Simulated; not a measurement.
ZrSeS:

```
Zr Se S
1.0
     3.75002    0.00000    0.00000
    -1.87501    3.24762    0.00000
     0.00000    0.00000    6.23482
Zr Se S
1 1 1
Direct
  0.00000 0.00000 0.01251
  0.66667 0.33333 0.75338
  0.33333 0.66667 0.23411
```

The cell comes from a database or a generator and needn't be the stable form of this composition.

| Quantity | Value |
| --- | --- |
| Program | unnamed code |
| Task | relaxation of cell and atoms |
| Functional | PBEsol |
| Potentials or basis | built-in PAW |
| Cutoff | 420 eV (not typed: the program's choice for these potentials) |
| k mesh | 8 × 8 × 5 |
| Occupations | fermi-dirac, width 0.05 eV |
| Spin | no spin polarisation |

At the start: volume 25.31 Å³/atom.

Task: Where does the relaxation end?

Result: It ends after 7 steps and the volume is 23.57 Å³/atom (-6.9 %); space group P3m1 (No. 156, to 0.05 Å).

Step by step:
```
step  energy change (eV)  largest force (eV/Å)  volume (Å³)
   1              0.0000                0.1776        75.93
   2             -0.0076                0.0295        69.66
   3             -0.0282                0.0392        72.07
   4             -0.0294                0.0138        71.47
   5             -0.0301                0.0140        70.40
   6             -0.0302                0.0033        70.71
   7             -0.0297                0.0033        70.71
```

Final structure:
```
Zr Se S
1.0
     3.68022    0.00000    0.00000
    -1.84011    3.18716    0.00000
     0.00000    0.00000    6.02811
Zr Se S
1 1 1
Cartesian
  0.0000 0.0000 0.0799
  1.8401 1.0624 4.4712
  0.0000 2.1248 1.4770
```

Caveat: the plane-wave basis is chosen anew once the cell has moved, so the energies of steps on either side of that aren't comparable; this functional lacks dispersion, which binds the layers, so the pressure and a relaxed spacing across them are unreliable; the PAW data sets come from PBE, with cores solved anew for the run's functional, which leaves a small shift of forces and pressure.

Time and hardware: the PBEsol cell relaxation behind this (3 atoms in its input) took 89 s of wall time on 2 threads of Intel Xeon at 2.5 GHz (Skylake/Cascade Lake), with a peak memory of 0.46 GiB. The command was `dft run input.yaml --threads 2 --pin off --max-ram 5632MiB --backend cpu --events-out ev --progress --plain --runs-dir out`. The host was shared, and the program was a development build.
